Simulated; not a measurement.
# Strain response of ScGa3

Level of theory: DFT r2SCAN, scalar-relativistic, plane waves, PAW. Settings: 500 eV cutoff, 14×14×14 k-mesh, Gaussian smearing of 0.10 eV, no spin polarisation.

Starting point, cell and atoms relaxed:

```yaml
crystal:
  lattice:
    - [4.07544, 0.00000, 0.00000]
    - [0.00000, 4.07544, 0.00000]
    - [0.00000, 0.00000, 4.07544]
  atoms:
    - { symbol: Sc, position: [0.00000, 0.00000, 0.00000] }
    - { symbol: Ga, position: [0.00000, 0.50000, 0.50000] }
    - { symbol: Ga, position: [0.50000, 0.00000, 0.50000] }
    - { symbol: Ga, position: [0.50000, 0.50000, 0.00000] }
```

Deformation: all cell vectors scaled alike, the atoms relaxed, all within the symmetry that the strain leaves. Energies are extrapolated to zero smearing. On this cell's mesh the reference holds a stress of up to 0.19 GPa.

```csv
strain (%),ΔE (meV/atom),a (Å),b (Å),c (Å)
-3.0,36.6,3.953,3.953,3.953
-2.0,15.1,3.994,3.994,3.994
-1.0,3.3,4.035,4.035,4.035
+0.0,0.0,4.075,4.075,4.075
+1.0,4.4,4.116,4.116,4.116
+2.0,15.8,4.157,4.157,4.157
+3.0,33.5,4.198,4.198,4.198
```

Question: What stiffness (1/V) d²E/dε² at zero strain does a cubic fit over all points give?

Answer: A cubic fit gives (1/V) d²E/dε² = 738 GPa at zero strain (nine times the bulk modulus at fixed shape).

Cost: 7 runs of about 1.7 core-minutes in all, on Intel Xeon 6975P-C (Granite Rapids) (shared hosts).